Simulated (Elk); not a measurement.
The system is MgS (Niningerite).

```
CELL_PARAMETERS angstrom
0.00000 2.60165 2.60165
2.60165 0.00000 2.60165
2.60165 2.60165 0.00000
ATOMIC_POSITIONS crystal
S 0.50000 0.50000 0.50000
Mg 0.00000 0.00000 0.00000
```

Base run:

* Program: Elk 11.2.3 (patched build)
* Functional: TB-mBJ
* Potentials or basis: APW+lo
* rgkmax: 8
* k mesh: 9 × 9 × 9
* Occupations: fermi-dirac, width 0.05 eV
* Spin: no spin polarisation

Its results: band gap on the k mesh 4.13 eV, indirect (least direct gap 5.22 eV).

The run is repeated on the same cell with these changes: functional from TB-mBJ to PBEsol. What comes out?

Band gap on the k mesh 2.84 eV, indirect (least direct gap 3.60 eV).

Caveats: the mesh misses the band edges, which the band path finds closer together; this is a model potential without an energy functional, so only levels have meaning (some runs).

Wall times with 2 atoms in the input: PBEsol band structure, 8.3 s; TB-mBJ band structure, 33 s. They ran on 2 threads of Intel Xeon Platinum 8581C (Emerald Rapids). Each time covers all that its run computed. The hosts were shared with other jobs.
